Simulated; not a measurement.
Sr3SnO:

```
Sn Sr O
1.0
     5.12000    0.00000    0.00000
     0.00000    5.12000    0.00000
     0.00000    0.00000    5.12000
Sn Sr O
1 3 1
Direct
  0.00000 0.00000 0.00000
  0.50000 0.50000 0.00000
  0.50000 0.00000 0.50000
  0.00000 0.50000 0.50000
  0.50000 0.50000 0.50000
```

* Program: an electronic-structure code
* Task: relaxation of cell and atoms
* Functional: revPBE
* Potentials or basis: built-in PAW
* Cutoff: 420 eV (not typed: the program's choice for these potentials)
* k mesh: 5 × 5 × 5
* Occupations: fermi-dirac, width 0.05 eV
* Spin: no spin polarisation

At the start: volume 26.84 Å³/atom.

Q: Where does the relaxation end?

A: It ends after 7 steps and the volume is 28.51 Å³/atom (+6.2 %); space group Pm-3m (No. 221, to 0.05 Å).

Step by step:
```tsv
step	energy change (eV)	largest force (eV/Å)	volume (Å³)
1	0.0000	0.0000	134.22
2	-0.0434	0.0000	146.79
3	-0.0626	0.0000	142.73
4	-0.0630	0.0000	142.33
5	-0.0690	0.0000	142.33
6	-0.0689	0.0000	142.57
7	-0.0690	0.0000	142.57
```

Final structure:
```yaml
crystal:
  lattice:
    - [5.22414, 0.00000, 0.00000]
    - [0.00000, 5.22414, 0.00000]
    - [0.00000, 0.00000, 5.22414]
  atoms:
    - { symbol: Sn, position: [0.00000, 0.00000, 0.00000] }
    - { symbol: Sr, position: [0.50000, 0.50000, 0.00000] }
    - { symbol: Sr, position: [0.50000, 0.00000, 0.50000] }
    - { symbol: Sr, position: [0.00000, 0.50000, 0.50000] }
    - { symbol: O, position: [0.50000, 0.50000, 0.50000] }
```

Caveat: the plane-wave basis is chosen anew once the cell has moved, so the energies of steps on either side of that aren't comparable; the PAW data sets come from PBE, with cores solved anew for the run's functional, which leaves a small shift of forces and pressure.

Run time: the revPBE cell relaxation behind this (5 atoms in its input) took 24 s on 2 threads of Intel Xeon at 2.5 GHz (Skylake/Cascade Lake), with a peak memory of 0.44 GiB. Command: `dft run input.yaml --threads 2 --pin off --max-ram 5632MiB --backend cpu --events-out ev --progress --plain --runs-dir out`. The host was shared with other jobs. The program was a development build.
